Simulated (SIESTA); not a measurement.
NbC (Niobocarbide):

```xyz
2
Lattice="0.0000 2.2346 2.2346 2.2346 0.0000 2.2346 2.2346 2.2346 0.0000" Properties=species:S:1:pos:R:3 pbc="T T T"
Nb    0.0000    0.0000    0.0000
C     2.2346    2.2346    2.2346
```

Base run:

| Property | Result |
| --- | --- |
| Program | SIESTA 5.4.2 |
| Functional | PBE |
| Potentials or basis | PseudoDojo 0.4 standard (PBE files) |
| Basis | TZP (energy shift 0.003 Ry; two zetas on semicore shells) |
| Grid cutoff | 800 Ry |
| Energy shift | 0.003 Ry |
| k mesh | 10 × 10 × 10 |
| Occupations | fermi-dirac, width 0.05 eV |
| Spin | no spin polarisation |

Its results: band gap on the k mesh none (metal or under the smearing width); pressure 5.8 GPa.

Problem. After a change of settings the same cell gave: band gap on the k mesh none (metal or under the smearing width); pressure 7.5 GPa. Which change was it?
A. basis from TZP (energy shift 0.003 Ry; two zetas on semicore shells) to DZ (energy shift 0.003 Ry; two zetas on semicore shells)
B. basis from TZP (energy shift 0.003 Ry; two zetas on semicore shells) to DZDP (energy shift 0.003 Ry; two zetas on semicore shells)
C. basis from TZP (energy shift 0.003 Ry; two zetas on semicore shells) to TZDP (energy shift 0.003 Ry; two zetas on semicore shells)
D. basis from TZP (energy shift 0.003 Ry; two zetas on semicore shells) to SZ (energy shift 0.003 Ry)

Solution. B.

Caveats: the basis of atomic orbitals isn't converged, which shifts pressures, moduli and gaps.

Time and hardware: 7 timed runs behind this (PBE single point; inputs of 2 atoms) took 23 s to 3.3 min of wall time each (median 79 s), on one thread of Intel Xeon 6975P-C (Granite Rapids). Launch command of the longest: `siesta < NbC.fdf > NbC.out 2>&1`. The hosts were shared with other jobs.
